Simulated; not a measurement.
(100) slab cut from the bulk of LiHg, 15 Å of vacuum:

```
CELL_PARAMETERS angstrom
3.33844 0.00000 0.00000
0.00000 3.33844 0.00000
0.00000 0.00000 26.68454
ATOMIC_POSITIONS crystal
Hg 0.50000 0.50000 0.28106
Li 0.00000 0.00000 0.34362
Hg 0.50000 0.50000 0.40617
Li 0.00000 0.00000 0.46872
Hg 0.50000 0.50000 0.53128
Li 0.00000 0.00000 0.59383
Hg 0.50000 0.50000 0.65638
Li 0.00000 0.00000 0.71894
```

These are results of DFT PBE, scalar-relativistic, plane waves, PAW, not measurements. Settings: cutoff 420 eV, Γ-centred mesh 10×10×1 on the computed 8-atom cell, Gaussian smearing of 0.10 eV; no spin polarisation. A dipole correction removes the field between periodic images along c.

This base run converges in 8 iterations with a largest force of 0.226 eV/Å and a work function of 3.03 eV on the top face.

Settings are then changed, some of them on purpose to poor values; changes count from the base run, and γ keeps the base's bulk energy.

Q: What does each change do? k mesh 1×1×1; dipole ramp at c = 0.669; cutoff 360 eV; isolated along c; vacuum of 22 Å.

A: 
| change | outcome | SCF iterations | ΔE at zero smearing (meV/atom) | Δγ (J/m²) | Δφ top (eV) | largest force (eV/Å) |
| --- | --- | --- | --- | --- | --- | --- |
| k mesh 1×1×1 | converged | 13 | -2342.7 | -13.471 |  | 1.287 |
| dipole ramp at c = 0.669 | refused | 0 |  |  |  |  |
| cutoff 360 eV | converged (cutoff below recommended) | 8 | +1.3 |  | 0.00 | 0.226 |
| isolated along c | converged | 8 | 0.0 | 0.000 | 0.00 | 0.226 |
| vacuum of 22 Å | converged | 8 | 0.0 | 0.000 | 0.00 | 0.226 |

Settings at which electrons spill into the vacuum are left out.

Spin-orbit coupling is left out, which matters for the bands of heavy elements.

Wall times, where recorded: PBE cell relaxation (2 atoms), 6.7 s; PBE single point (5 runs, 8 atoms), 1.5 to 34 s each. They ran on 2 threads of Arm Neoverse V1. Launch command: `dft run input.yaml --threads 2 --pin off --max-ram 5632MiB --backend cpu --events-out ev --progress --plain --runs-dir out`. The times give a sense of scale, and aren't a controlled comparison. The hosts were shared, and the program was a development build.
